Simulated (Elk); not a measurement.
A run of Elk 11.2.3 (patched build) is set up as follows.

The input elk.in:

```
tasks
  0
  21
  33
  43
  53

xctype
  100 208 12

rgkmax
  8.0

gmaxvr
  14.0

lmaxapw
  9

lmaxo
  8

nrmtscf
  1.5

nempty
  8

epsengy
  1e-05

maxscl
  80

stype
  3

swidth
  0.001837466

metagga
  .true.

plot1d
  6 80
  0.0 0.0 0.0
  0.5 -0.5 0.5
  0.0 0.0 0.5
  0.0 0.0 0.0
  0.25 0.25 0.25
  0.5 -0.5 0.5

plot3d
  0 0 0
  1 0 0
  0 1 0
  0 0 1
  14 14 14

tshift
  .false.

sppath
  './'

avec
  -2.99296519062 2.99296519062 2.99296519062
  2.99296519062 -2.99296519062 2.99296519062
  2.99296519062 2.99296519062 -2.99296519062

atoms
  1
  'Mo.in'
  1
  0.0000000000 0.0000000000 0.0000000000   0.000 0.000 0.000

ngridk
  12 12 12
```

Contents of Mo.in:

```
 'Mo'                                       : spsymb
 'molybdenum'                               : spname
  -42.0000                                  : spzn
   174887.9214                              : spmass
  0.308607E-06    2.4800    48.6428    600    : rminsp, rmt, rmaxsp, nrmt
  15                                        : nstsp
   1   0   1   2.00000  T                   : nsp, lsp, ksp, occsp, spcore
   2   0   1   2.00000  T
   2   1   1   2.00000  T
   2   1   2   4.00000  T
   3   0   1   2.00000  T
   3   1   1   2.00000  T
   3   1   2   4.00000  T
   3   2   2   4.00000  T
   3   2   3   6.00000  T
   4   0   1   2.00000  F
   4   1   1   2.00000  F
   4   1   2   4.00000  F
   4   2   2   3.00000  F
   4   2   3   2.00000  F
   5   0   1   1.00000  F
   1                                        : apword
    0.1500   0  F                           : apwe0, apwdm, apwve
   0                                        : nlx
   6                                        : nlorb
   0   2                                    : lorbl, lorbord
    0.1500   0  F                           : lorbe0, lorbdm, lorbve
    0.1500   1  F
   1   2                                    : lorbl, lorbord
    0.1500   0  F                           : lorbe0, lorbdm, lorbve
    0.1500   1  F
   2   2                                    : lorbl, lorbord
    0.1500   0  F                           : lorbe0, lorbdm, lorbve
    0.1500   1  F
   0   2                                    : lorbl, lorbord
    0.1500   0  F                           : lorbe0, lorbdm, lorbve
   -2.3643   0  T
   1   2                                    : lorbl, lorbord
    0.1500   0  F                           : lorbe0, lorbdm, lorbve
   -1.3863   0  T
   2   2                                    : lorbl, lorbord
    0.1500   0  F                           : lorbe0, lorbdm, lorbve
   -0.1404   0  T
```

Potentials or basis: APW+lo.

Launch:

```console
$ OMP_NUM_THREADS=4 elk
```

(1) Estimate the band gap along the path.

(2) Estimate the density of states at the Fermi level.

## Answers

(1) none (metal or under the smearing width).

(2) 0.32 states/eV per cell.

Caveat: this is a model potential without an energy functional, so only levels have meaning.

Timing: a run of the TB-mBJ band structure behind this needed 1.7 min of wall time on 4 threads of Arm Neoverse V2. The host was shared with other jobs, which can slow a run.
